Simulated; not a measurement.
Runs of the program on AgPt3. It takes space group Pm-3m (No. 221, cubic). Conventional cell: a = 3.900 Å, b = 3.900 Å, c = 3.900 Å, α = 90.00°, β = 90.00°, γ = 90.00°. Pt (site symmetry 4/mmm) has 8 Pt at 2.76 Å and 4 Ag at 2.76 Å as nearest neighbours. Ag (site symmetry m-3m) has 12 Pt at 2.76 Å as nearest neighbours.

```csv
task,level,potentials or basis,k mesh,cutoff (eV),points for each segment of the path,mesh quality,gap on the mesh (eV),pressure (GPa)
band structure,PBEsol,built-in PAW,7 × 7 × 7,420,14,not flagged,none,7.9
projected density of states,PBEsol,built-in PAW,4 × 4 × 4,420,-,coarse,none,7.7
projected density of states,PBE0,built-in PAW,4 × 4 × 4,420,-,coarse,none,-
projected density of states,HSE06,built-in PAW,4 × 4 × 4,420,-,coarse,none,-
band structure,PBEsol,JTH PAW,7 × 7 × 7,1380,14,not flagged,none,9.0
projected density of states,r2SCAN0,built-in PAW,4 × 4 × 4,500,-,coarse,none,-
projected density of states,r2SCAN,built-in PAW,4 × 4 × 4,500,-,coarse,none,(a)
```

Alike in all rows: no spin polarisation; cell as given; smearing fermi-dirac 0.05 eV.

**Question.** Fill in the values left out.

**Answer.** (a) 13.8.

Caveats: some runs use coarse meshes; the PAW data sets come from PBE, with cores solved anew for the run's functional, which leaves a small shift of forces and pressure (some runs); the density of states is complete only up to the lowest level of the last band computed (some runs).

A k mesh can miss the band edges, and the runs leave out spin-orbit coupling on Ag, Pt.

A gap of «none» marks a metal or a gap under the smearing width.

Not every run made on this cell is shown here.

Cost: 7 timed runs behind this (inputs of 4 atoms) took 2.4 to 41 s of wall time each (median 17 s), on 2 threads of Arm Neoverse V1 or Arm Neoverse V2. Launch command: `dft run input.yaml --threads 2 --pin off --max-ram 5632MiB --backend cpu --events-out ev --progress --plain --runs-dir out`. The hosts were shared, and the program was a development build.
